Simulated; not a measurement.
# LiHF₂: where the heat goes in a short trajectory

All numbers below come from an electronic-structure code, DFT PBE+D3(BJ), scalar-relativistic, plane waves, PAW. Settings: plane waves to 420 eV, k-mesh 3×3×3 (Γ-centred), Fermi–Dirac smearing 0.039 eV. The mesh is coarse. No spin polarisation.

16 atoms start on the lattice sites below (V = 131.5 Å³, 1.01 times the source cell's; static pressure 1.91 GPa, largest force component 0.02 eV/Å) with velocities drawn for 450 K; Nosé–Hoover thermostat aiming at the same temperature, fixed cell, 115 steps of 1 fs.

```
Li H F
1.0
    -2.94371   -1.69955    4.38120
     2.94371   -1.69955    4.38120
     0.00000    3.39911    4.38120
Li H F
4 4 8
Cartesian
  0.0000 0.0000 0.0000
  0.0000 -1.6996 4.3812
  -1.4719 0.8498 4.3812
  1.4719 0.8498 4.3812
  0.0000 0.0000 6.5718
  0.0000 1.6996 2.1906
  1.4719 -0.8498 2.1906
  -1.4719 -0.8498 2.1906
  0.0000 0.0000 5.4323
  0.0000 -1.6996 9.8135
  -1.4719 0.8498 9.8135
  1.4719 0.8498 9.8135
  0.0000 0.0000 7.7113
  0.0000 1.6996 3.3301
  1.4719 -0.8498 3.3301
  -1.4719 -0.8498 3.3301
```

```
t (fs) T (K) kinetic energy (meV/atom) potential energy over the first frame (meV/atom) P with the kinetic part (GPa)
   0.0    450                       54.5                                               0.0                           2.67
   8.0    262                       31.8                                              23.0                           2.90
  16.0    226                       27.4                                              27.4                           4.12
  24.0    157                       19.0                                              36.1                           3.88
  32.0    194                       23.5                                              32.1                           3.15
  40.0    248                       30.0                                              26.2                           3.07
  48.0    227                       27.5                                              29.9                           2.45
  56.0    225                       27.3                                              31.2                           3.76
  64.0     99                       12.0                                              47.4                           4.31
  72.0    192                       23.3                                              37.1                           4.38
  80.0    330                       40.0                                              22.2                           3.29
  88.0    302                       36.6                                              28.1                           2.58
  96.0    314                       38.1                                              28.6                           2.62
 104.0    350                       42.4                                              26.3                           3.79
 112.0    268                       32.5                                              38.0                           3.48
```

T counts 3N − 3 degrees of freedom. Means over every step of the second half, not only the rows shown: T = 266 K, kinetic energy 32.2 meV/atom, potential energy 32.1 meV/atom, P = 3.49 GPa.

Problem. Does the potential energy follow equipartition for harmonic vibrations?

Solution. In a harmonic crystal each vibration holds as much potential as kinetic energy on average, here 32.2 meV/atom. The run has 32.1, a ratio of 1.00. That is near one, as for a crystal vibrating about its sites. The time step adds a little: a Verlet scheme lowers a mode's mean kinetic energy against its potential energy by the factor 1 − (ωΔt)²/4. So short a run gives a rough mean. T is still well under the temperature that the thermostat aims for.

Problem. Split the rise of pressure into the kinetic part and the rest. Can a thermal Grüneisen parameter be estimated?

Solution. The program counts the kinetic part as N k_B T/V = 0.45 GPa. The pressure lies 1.58 GPa over the static one in all, so the forces add 1.13 GPa. For a harmonic mode with ω ∝ V^(−γ) and an amplitude that scales with the cell, the forces add (2γ − 2/3)U/V, which needs no equipartition; when U equals the kinetic energy K, this and the kinetic part 2K/(3V) sum to the Mie–Grüneisen γE_th/V. With U = N × 32.1 meV, γ = 1/3 + V ΔP_forces/(2U) = 1.24, for harmonic vibrations a mean over the modes weighted by their potential energy, for uniform scaling of the cell (in a layered or otherwise anisotropic crystal this differs from γ under hydrostatic pressure). Most solids fall between 1 and 3, and tetrahedral, framework and layered ones often lower; anharmonic motion and pressure swings in a cell of 16 atoms make this value uncertain by tenths or more. The mean pressure differs by 0.7 GPa between the two halves of this window, worth 0.6 in γ, so slow motion isn't averaged out and the value is a rough guess.

Wall time of the runs with 16 atoms in the input: PBE+D3(BJ) single point, 1.1 s; PBE+D3(BJ) dynamics run, 76 s. They ran on 4 threads (processor not recorded). Launch command: `dft run input.yaml --threads 4 --pin off --max-ram 5120MiB --backend cpu --events-out ev --progress --plain --runs-dir out`. This isn't a like-for-like benchmark. The program was a development build.
